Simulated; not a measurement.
InTe under changes of volume

One of the cells (29.218 Å³/atom); the others are scaled copies at fixed shape and fractional positions:

```
Te In
1.0
     0.00000    3.08000    3.08000
     3.08000    0.00000    3.08000
     3.08000    3.08000    0.00000
Te In
1 1
Cartesian
  3.0800 3.0800 3.0800
  0.0000 0.0000 0.0000
```

- Program: an electronic-structure code
- Functional: PBE
- Potentials or basis: built-in PAW
- Cutoff: 420 eV (not typed: the program's choice for these potentials)
- k mesh: 8 × 8 × 8
- Occupations: fermi-dirac, width 0.05 eV
- Spin: no spin polarisation

```csv
volume (Å³/atom),energy over the lowest point (meV/atom),pressure (GPa)
27.465,?,?
28.049,47.57,5.4
28.634,30.18,4.2
29.218,17.17,3.0
29.802,8.06,2.0
30.387,2.46,1.1
30.971,0.00,0.3
```

Task: What does the run at 27.465 Å³/atom give?

Result: Energy over the lowest point 69.96 meV/atom; pressure 6.9 GPa.

Worked out: A Birch-Murnaghan fit of order 3 (a polynomial in V^(-2/3)) to the other rows has its minimum at 31.18 Å³/atom, just outside them, with B0 = V·E''(V) = 40 GPa and B' = 4.7. It gives 69.79 meV/atom at 27.465 Å³/atom, against the run's 69.96, and -dE/dV = 6.8 GPa, against 6.9.

Energies are extrapolated to zero smearing.

Timing: 7 timed runs behind this (PBE single point; inputs of 2 atoms) took 1.1 to 1.7 s of wall time each (median 1.3 s), on 2 threads of Arm Neoverse V1. Launch command: `dft run input.yaml --threads 2 --pin off --max-ram 5120MiB --backend cpu --events-out ev --progress --plain --runs-dir out`. The hosts were shared with other jobs. The program was a development build.
